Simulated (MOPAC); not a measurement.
## CuI: one setting at a time in MOPAC

Simulated with MOPAC 23.2.5. This is a test of settings. The cell began as a database structure and was relaxed with r2SCAN+rVV10 in plane waves (unnamed code). All runs are without spin polarisation.

It is tetragonal, P4/nmm (No. 129); conventional cell a = 4.055 Å, c = 6.346 Å, 26.09 Å³ an atom. Cu is surrounded by 4 I at 2.64 Å; I is surrounded by 4 Cu at 2.64 Å.

The base run uses PM7 on a cluster of 32 atoms.

```
PM7 1SCF GRADIENTS AUX(PRECISION=6) THREADS=1
crystal as a cluster of 2x2x2 conventional cells

Cu 2.027555 1 2.027555 1 0.000000 1
Cu 0.000000 1 0.000000 1 0.000000 1
I 2.027555 1 0.000000 1 1.692454 1
I 0.000000 1 2.027555 1 4.653230 1
Cu 2.027555 1 2.027555 1 6.345684 1
Cu 0.000000 1 0.000000 1 6.345684 1
I 2.027555 1 0.000000 1 8.038138 1
I 0.000000 1 2.027555 1 10.998914 1
Cu 2.027555 1 6.082665 1 0.000000 1
Cu 0.000000 1 4.055110 1 0.000000 1
I 2.027555 1 4.055110 1 1.692454 1
I 0.000000 1 6.082665 1 4.653230 1
Cu 2.027555 1 6.082665 1 6.345684 1
Cu 0.000000 1 4.055110 1 6.345684 1
I 2.027555 1 4.055110 1 8.038138 1
I 0.000000 1 6.082665 1 10.998914 1
Cu 6.082665 1 2.027555 1 0.000000 1
Cu 4.055110 1 0.000000 1 0.000000 1
I 6.082665 1 0.000000 1 1.692454 1
I 4.055110 1 2.027555 1 4.653230 1
Cu 6.082665 1 2.027555 1 6.345684 1
Cu 4.055110 1 0.000000 1 6.345684 1
I 6.082665 1 0.000000 1 8.038138 1
I 4.055110 1 2.027555 1 10.998914 1
Cu 6.082665 1 6.082665 1 0.000000 1
Cu 4.055110 1 4.055110 1 0.000000 1
I 6.082665 1 4.055110 1 1.692454 1
I 4.055110 1 6.082665 1 4.653230 1
Cu 6.082665 1 6.082665 1 6.345684 1
Cu 4.055110 1 4.055110 1 6.345684 1
I 6.082665 1 4.055110 1 8.038138 1
I 4.055110 1 6.082665 1 10.998914 1
Tv 8.110220 1 0.000000 1 0.000000 1
Tv 0.000000 1 8.110220 1 0.000000 1
Tv 0.000000 1 0.000000 1 12.691368 1
```

Command: `mopac run.mop`. It took 3.6 s on 1 thread of Arm Neoverse V2, with other jobs on the host, peak memory 0.036 GiB.

It converged with a gap of 10.45 eV. MOPAC's gap is a Hartree-Fock orbital gap, usually far wider than a measured one, and its energy is the heat of formation.

Each further run moved one setting: method (Hamiltonian); CUTOFP (reach of the lattice sums in Å); SCFCRT (SCF criterion); cluster (size of the cluster in conventional cells). Changes are from the base run, which isn't itself converged in every setting; energies of another Hamiltonian, functional, basis or charge aren't compared.

| setting | how it ended | gap change (eV) | energy change (meV/atom) | time (s) |
| --- | --- | --- | --- | --- |
| method = AM1 | refused | – | – | 0.04 |
| CUTOFP = 10 | converged | 0.09 | -19.6 | 0.72 |
| method = PM6-D3H4 | converged | -4.85 | – | 10 |
| method = MNDO | refused | – | – | 0.04 |
| SCFCRT = 1e-2 (poor on purpose) | converged | 0.00 | 0.0 | 3.5 |
| cluster = 1x1x1 (poor on purpose) | refused | – | – | 0.04 |
| cluster = 3x3x3 | converged | 0.00 | -55.1 | 19 |

With method = AM1 nothing was computed: the Hamiltonian has no parameters for an element here. With method = MNDO nothing was computed: the Hamiltonian has no parameters for an element here. SCFCRT = 1e-2 changes nothing that matters here. With cluster = 1x1x1 nothing was computed: the program refuses so small a cluster.

The end of the log, shortened, for method = AM1:

```
    NO.       ATOM           X           Y           Z
 DATA ARE NOT AVAILABLE FOR ELEMENT NO. 29
  I: (AM1): M.J.S. DEWAR AND E. G. ZOEBISCH, THEOCHEM, 180, 1 (1988).
          SOME ELEMENTS HAVE BEEN SPECIFIED FOR WHICH
          NO PARAMETERS ARE AVAILABLE.  CALCULATION STOPPED.
          Parameters for some elements are missing
           Empirical Formula: Cu16 I16  =    32 atoms
 *     Error and normal termination messages reported in this calculation     *
 * Parameters for some elements are missing                                   *
 * JOB ENDED NORMALLY                                                         *
 TOTAL JOB TIME:             0.00 SECONDS
 == MOPAC DONE ==
```

No spin-orbit coupling is included; it can move band edges with weight on the heavy atoms by tenths of an eV.
